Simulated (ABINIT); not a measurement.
HfS2:

```
Hf S
1.0
     3.63966    0.00000    0.00000
    -1.81983    3.15204    0.00000
     0.00000    0.00000    6.05556
Hf S
1 2
Direct
  0.00000 0.00000 0.00000
  0.33333 0.66667 0.23605
  0.66667 0.33333 0.76395
```

The cell is a database's computed one.

Base run:

| Quantity | Value |
| --- | --- |
| Program | ABINIT 10.8.3 (patched build) |
| Functional | PBEsol |
| Potentials or basis | PseudoDojo NC SR PBEsol v0.4.1 standard |
| Cutoff | 680 eV |
| k mesh | 6 × 6 × 4 |
| Occupations | fermi-dirac, width 0.05 eV |
| Spin | no spin polarisation |

Its results: band gap on the k mesh 1.14 eV, indirect (least direct gap 1.92 eV); largest force 0.050 eV/Å.

The run is repeated on the same cell with these changes: functional from PBEsol to PBE; potentials or basis from PseudoDojo NC SR PBEsol v0.4.1 standard to PseudoDojo NC SR PBE v0.4.1 standard. What comes out?

Band gap on the k mesh 1.24 eV, indirect (least direct gap 2.00 eV); largest force 0.189 eV/Å.

Caveats: spin-orbit coupling is left out, which moves the levels of the heavy elements.

A k mesh can miss the band edges.

Wall times with 3 atoms in the input: PBE single point, 25 s on one thread of Intel Xeon 6975P-C (Granite Rapids); PBEsol single point, 31 s on one thread of Arm Neoverse V2. Launch command: `abinit run.abi > log 2>&1`. This isn't a like-for-like benchmark. The hosts were shared with other jobs, which can slow a run.
